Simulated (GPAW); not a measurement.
ZnS (Wurtzite-2H):

```
Zn S
1.0
     3.81100    0.00000    0.00000
    -1.90550    3.30042    0.00000
     0.00000    0.00000    6.23400
Zn S
2 2
Direct
  0.66667 0.33333 0.50000
  0.33333 0.66667 0.00000
  0.66667 0.33333 0.88500
  0.33333 0.66667 0.38500
```

```yaml
Program: GPAW 26.7.0
Task: relaxation of cell and atoms
Functional: OLYP
Dispersion: D3
Potentials_or_basis: PAW data sets generated in the run's folder for this functional
Cutoff: 600 eV
Basis: pw
k_mesh: 6 × 6 × 3
Occupations: fermi-dirac, width 0.05 eV
Spin: no spin polarisation
```

At the start: pressure -2.1 GPa; volume 19.60 Å³/atom.

Question: How do energy, volume and symmetry change on relaxing?

Answer: Over 8 steps the energy falls by 8.7 meV/atom and the volume is 19.01 Å³/atom (-3.0 %); space group P6_3mc (No. 186, to 0.05 Å).

The path:
| step | energy change (eV) | largest force (eV/Å) | pressure (GPa) | volume (Å³) |
| --- | --- | --- | --- | --- |
| 1 | 0.0000 | 0.2855 | -2.10 | 78.41 |
| 2 | -0.0079 | 0.2494 | -1.95 | 78.19 |
| 3 | -0.0306 | 0.1367 | -0.44 | 76.48 |
| 4 | -0.0329 | 0.0235 | -0.74 | 76.77 |
| 5 | -0.0334 | 0.0217 | -0.64 | 76.66 |
| 6 | -0.0348 | 0.0085 | 0.08 | 75.94 |
| 7 | -0.0348 | 0.0091 | 0.04 | 75.98 |
| 8 | -0.0349 | 0.0106 | -0.03 | 76.05 |

Final structure:
```cif
data_structure
_symmetry_space_group_name_H-M 'P 1'
_symmetry_Int_Tables_number 1
_cell_length_a 3.7776
_cell_length_b 3.7776
_cell_length_c 6.1534
_cell_angle_alpha 90.000
_cell_angle_beta 90.000
_cell_angle_gamma 120.000
_cell_volume 76.05
loop_
_atom_site_label
_atom_site_type_symbol
_atom_site_fract_x
_atom_site_fract_y
_atom_site_fract_z
_atom_site_occupancy
Zn1 Zn 0.66667 0.33333 0.50437 1
Zn2 Zn 0.33333 0.66667 0.00437 1
S1 S 0.66667 0.33333 0.88063 1
S2 S 0.33333 0.66667 0.38062 1
```

Caveat: the real-space grid changes only in steps as the cell moves.

Timing: the OLYP+D3 cell relaxation behind this (4 atoms in its input) took 2.1 min on one thread of Intel Xeon Platinum 8488C (Sapphire Rapids). The host was shared with other jobs, which can slow a run.
